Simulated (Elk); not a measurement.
BeS:

```
S Be
1.0
     0.00000    2.42500    2.42500
     2.42500    0.00000    2.42500
     2.42500    2.42500    0.00000
S Be
1 1
Direct
  0.75000 0.75000 0.75000
  0.00000 0.00000 0.00000
```

Base run:

```yaml
Program: Elk 11.2.3 (patched build)
Functional: LDA
Potentials_or_basis: APW+lo
rgkmax: 8
k_mesh: 9 × 9 × 9
Occupations: fermi-dirac, width 0.05 eV
Spin: no spin polarisation
```

Its results: band gap on the k mesh 3.00 eV, indirect (least direct gap 5.52 eV).

Q: After a change of settings the same cell gave: band gap on the k mesh 3.21 eV, indirect (least direct gap 5.65 eV). Which change was it?
A. functional from LDA to PBEsol
B. functional from LDA to PBE
C. functional from LDA to TB-mBJ

A: B.

Caveats: the mesh misses the band edges, which the band path finds closer together; some core charge leaks from the spheres.

Timing: 4 timed runs behind this (inputs of 2 atoms) took 22 to 44 s of wall time each, on 2 threads of Arm Neoverse V2. The hosts were shared with other jobs, which can slow a run.
